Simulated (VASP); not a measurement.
Crystal: BPO4.

```
CELL_PARAMETERS angstrom
-2.16600 2.16600 3.32000
2.16600 -2.16600 3.32000
2.16600 2.16600 -3.32000
ATOMIC_POSITIONS crystal
P 0.00000 0.00000 0.00000
O 0.00700 0.60900 0.87800
O 0.87100 0.99300 0.60200
O 0.73100 0.12900 0.12200
O 0.39100 0.26900 0.39800
B 0.75000 0.25000 0.50000
```

Program: VASP 6.6.1. Alike in all runs: potentials or basis VASP PAW PBE potentials, release 64 (P, O, B); no spin polarisation; cell as given; k mesh 9 × 9 × 9; cutoff (eV) 520.

**Question.** Order these runs on this cell by their band gap on the k mesh, lowest first.
A. level PBE; smearing gaussian 0.012 eV
B. level MS2; smearing fermi-dirac 0.05 eV
C. level revTPSS; smearing fermi-dirac 0.05 eV

**Answer.** A (7.48 eV), C (7.74 eV), B (7.98 eV).

Caveats: an odd mesh through Γ misses points on the zone boundary, where band edges often lie (some runs); forces of over 1 eV/Å show positions far from the minimum, so gaps and moduli don't describe the material at rest (some runs).

Wall times with 6 atoms in the input: PBE single point, 69 s; revTPSS band structure, 8.3 min; MS2 band structure, 11 min. They ran on one MPI rank of Intel Xeon Platinum 8488C (Sapphire Rapids). Each time covers all that its run computed. The hosts were shared with other jobs, which can slow a run.
